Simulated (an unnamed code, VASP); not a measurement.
# Two plane-wave programs on NaF

```
Na F
1.0
     0.00000    2.32000    2.32000
     2.32000    0.00000    2.32000
     2.32000    2.32000    0.00000
Na F
1 1
Cartesian
  0.0000 0.0000 -0.2088
  2.3200 2.3200 2.5288
```

Change from the starting cell: shortest bond scaled by 0.82, PAW files.

Alike in both runs: task single point; functional PBEsol; k mesh 9 × 9 × 9; occupations fermi-dirac, width 0.03 eV; no spin polarisation.

|  | VASP | unnamed code |
| --- | --- | --- |
| version | VASP 6.6.1 | unnamed code |
| potentials or method | VASP PAW PBE potentials, release 64 (Na_pv, F) | PAW with the unnamed code's default frozen-core files, scalar-relativistic |
| plane-wave cutoff (eV) | 520 | 420 |
| valence electrons in the cell | 14 | 16 |

|  | VASP | unnamed code | unnamed code less VASP |
| --- | --- | --- | --- |
| gap on the k mesh at the Fermi level (eV) | 6.11 | 6.14 | +0.030 |
| pressure (GPa) | 6.6 | 6.4 | -0.23 |
| largest component of the traceless stress (GPa) | 16.14 | 15.42 | -0.722 |
| rms of the force components (eV/Å) | 1.249 | 1.193 | -0.0556 |

Atom by atom the forces differ by 0.056 eV/Å (rms over components). The two sets of potentials don't hold the same shells in valence.

Caveats: the PAW data sets were made with another functional, which shifts forces and pressure a little (VASP); an odd mesh through Γ misses points on the zone boundary, where band edges often lie.

Run times:

|  | VASP | unnamed code |
| --- | --- | --- |
| wall time | not given | 3.4 s |
| run on | 1 core | 1 thread |
| processor | Intel Xeon Platinum 8488C (Sapphire Rapids) | Arm Neoverse V1 |
| launch command | `mpirun -np 1 vasp_std > vasp.out` | `dft run input.yaml --threads 1 --pin off --max-ram 2048MiB --backend cpu --events-out ev --progress --plain --runs-dir out` |

Each time is that of a single run on a host shared with other jobs, which can slow it. A run may also have computed things that aren't shown. The unnamed code was a development build.
